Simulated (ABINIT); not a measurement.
The system is Sc3InC.

```
In Sc C
1.0
     4.55062    0.00000    0.00000
     0.00000    4.55062    0.00000
     0.00000    0.00000    4.55062
In Sc C
1 3 1
Direct
  0.00000 0.00000 0.00000
  0.50000 0.50000 0.00000
  0.00000 0.50000 0.50000
  0.50000 0.00000 0.50000
  0.50000 0.50000 0.50000
```

The cell comes from a database or a generator and needn't be the stable form of this composition.

* Program: ABINIT 10.8.3 (patched build)
* Task: single point
* Functional: PBE
* Potentials or basis: JTH PAW PBE v2.0
* Cutoff: 599 eV
* k mesh: 6 × 6 × 6
* Occupations: fermi-dirac, width 0.05 eV
* Spin: no spin polarisation

On this cell: pressure 0.2 GPa; largest force zero by symmetry; band gap on the k mesh none (metal or under the smearing width).

The same run follows on a disturbed copy (atoms moved at random, drawn with an rms of 0.05 Å):

```
In Sc C
1.0
     4.55062    0.00000    0.00000
     0.00000    4.55062    0.00000
     0.00000    0.00000    4.55062
In Sc C
1 3 1
Cartesian
  0.0122 -0.0102 0.0260
  2.2520 2.2516 -0.0548
  0.0137 2.3402 2.2591
  2.2892 -0.0293 2.2337
  2.2096 2.2497 2.2846
```

**Question.** What does the disturbed cell give?

**Answer.** The energy (extrapolated to zero smearing) moves by +13.1 meV/atom; pressure 0.5 GPa; largest force 0.678 eV/Å; band gap on the k mesh none (metal or under the smearing width).

Forces on the atoms (eV/Å):
```
In  -0.121  0.065 -0.219
Sc   0.094  0.006  0.435
Sc  -0.424 -0.515 -0.015
Sc  -0.126  0.320  0.133
C    0.577  0.124 -0.334
```

Stress tensor (GPa, compression positive):
```
 0.69 -0.03  0.07
-0.03  0.18 -0.10
 0.07 -0.10  0.53
```

Timing: of two timed runs behind this (PBE single point; inputs of 5 atoms), the shorter needed 91 s of wall time and the longer 8.8 min, on one thread of Arm Neoverse V2. Launch command: `abinit run.abi > log 2>&1`. The hosts were shared with other jobs, which can slow a run.
